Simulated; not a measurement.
# TiZn3: the effect of Hubbard term

TiZn3:

```xyz
4
Lattice="3.8808 0.0000 0.0000 0.0000 3.8808 0.0000 0.0000 0.0000 3.8808" Properties=species:S:1:pos:R:3 pbc="T T T"
Zn    1.9404    0.0000    1.9404
Zn    1.9404    1.9404    0.0000
Zn    0.0000    1.9404    1.9404
Ti    0.0000    0.0000    0.0000
```

The cell comes from a database or a generator and needn't be the stable form of this composition.

Alike in all runs:

* Program: an electronic-structure code
* Task: single point
* Functional: PBE
* Potentials or basis: built-in PAW
* Cutoff: 420 eV (not typed: the program's choice for these potentials)
* k mesh: 5 × 5 × 5
* Occupations: fermi-dirac, width 0.05 eV
* Spin: no spin polarisation
* Hubbard projectors: ortho-atomic (the default)
* Double counting: fll (the default)

Question: One run gave: pressure 10.0 GPa. Which Hubbard term did it use?
A. Ti d U = 2 eV
B. Ti d U = 6 eV
C. Ti d U = 8 eV
D. Ti d U = 5 eV
E. Ti d U = 4 eV

Answer: C.

```csv
Hubbard term,pressure (GPa)
none,3.4
Ti d U = 2 eV,4.3
Ti d U = 3 eV,4.8
Ti d U = 4 eV,5.5
Ti d U = 5 eV,7.9
Ti d U = 6 eV,8.8
Ti d U = 8 eV,10.0
```

Caveats: U without spin polarisation on a metal has little footing (some runs); the U is typed as a test and isn't derived for this compound (some runs).

Wall-clock times with 4 atoms in the input: PBE single point, 0.66 s; PBE+U single point (6 runs), 1.2 to 5.4 s each. They ran on 2 threads of Arm Neoverse V2. Launch command: `dft run input.yaml --threads 2 --pin off --max-ram 5632MiB --backend cpu --events-out ev --progress --plain --runs-dir out`. Each time covers all that its run computed. The hosts were shared with other jobs. The program was a development build.
